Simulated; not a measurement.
A plane-wave DFT run (scalar-relativistic PAW potentials unless the input names others): input and command.

```yaml
crystal:
  lattice:
    - [1.8068271452, -4.7860495556, 0.0]
    - [1.8068271452, 4.7860495556, 0.0]
    - [0.0, 0.0, 3.9871656842]
  atoms:
    - { symbol: Zr, position: [0.3547543307, 0.6452456693, 0.75] }
    - { symbol: Zr, position: [0.6452456693, 0.3547543307, 0.25] }
    - { symbol: Si, position: [0.0785813075, 0.9214186925, 0.75] }
    - { symbol: Si, position: [0.9214186925, 0.0785813075, 0.25] }
basis:
  ecutwfc: "58.8 Ry"
kpoints:
  mp_grid: { grid: [16, 16, 14] }
hamiltonian:
  xc: pbesol
  pseudopotentials: { kind: paw, source: jth }
scf:
  occupations: { method: gaussian, width: 0.15 }
output:
  forces: true
  eigenvalues: true
  stress: true
```

```bash
dft run input.yaml --threads 1 --pin off --max-ram 2560MiB --backend cpu --events-out ev --progress --plain --runs-dir out
```

Abridged log:
```
Error: inconsistent input (hamiltonian.pseudopotentials.source, hamiltonian.xc, hamiltonian.pseudopotentials.xc_functional): this build's library has no table of `source: jth` for `kind: paw` and the PBEsol files: it has one for `kind: paw` and the PBE files, or for `kind: paw` and the LDA files. Leave `source` out
```

Apart from outputs and empty bands, the input differs from a reference run on usual settings in hamiltonian.pseudopotentials: not typed → {"kind": "paw", "source": "jth"}; basis.ecutwfc: 420 → "58.8 Ry". The reference, at the same geometry (not necessarily relaxed), gave pressure 1.05 GPa, largest force 0.284 eV/Å, no gap on the mesh. The program refused this input.